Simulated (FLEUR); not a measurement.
Crystal: YN.

```
CELL_PARAMETERS angstrom
0.00000 2.43850 2.43850
2.43850 0.00000 2.43850
2.43850 2.43850 0.00000
ATOMIC_POSITIONS crystal
Y 0.00000 0.00000 0.00000
N 0.50000 0.50000 0.50000
```

* Program: FLEUR MaX-R8.1 (later development tree)
* Task: single point
* Functional: PBE
* Potentials or basis: all-electron
* Basis: FLAPW
* Kmax: 4.42 1/bohr
* k mesh: 9 × 9 × 9
* Occupations: fermi-dirac, width 0.05 eV
* Spin: no spin polarisation
* Gmax: 13.7 1/bohr
* Muffin-tin radii: Y 2.51, N 1.63 bohr
* lmax: Y 10, N 8
* Local orbitals a species: Y 5, N 3
* Max iterations: 60
* Mixing factor: 0.05
* Mixer: Anderson
* Mixer history: 15
* Density convergence: 1e-05 me/bohr^3

On this cell: largest force zero by symmetry; band gap on the k mesh 0.24 eV, indirect (least direct gap 0.64 eV).

The same run follows on a disturbed copy (atoms moved at random, drawn with an rms of 0.05 Å):

```
CELL_PARAMETERS angstrom
0.00000 2.43850 2.43850
2.43850 0.00000 2.43850
2.43850 2.43850 0.00000
ATOMIC_POSITIONS crystal
Y 0.01193 0.98222 0.01773
N 0.49027 0.50510 0.50827
```

Problem. What changes?

Solution. The energy moves by +2.8 meV/atom; largest force 0.164 eV/Å; band gap on the k mesh 0.34 eV, indirect (least direct gap 0.70 eV).

Forces on the atoms (eV/Å):
```
Y    0.054 -0.155  0.005
N   -0.053  0.154 -0.005
```

Caveats: an odd mesh through Γ misses points on the zone boundary, where band edges often lie.

Run times: of two timed runs behind this (PBE single point; inputs of 2 atoms), the shorter took 31 s of wall time and the longer 11 min, on one thread of Intel Xeon 6975P-C (Granite Rapids). Launch command: `inpgen -f crystal.txt -profile fastHighL; fleur_MPI`. The hosts were shared, so the times are rough.
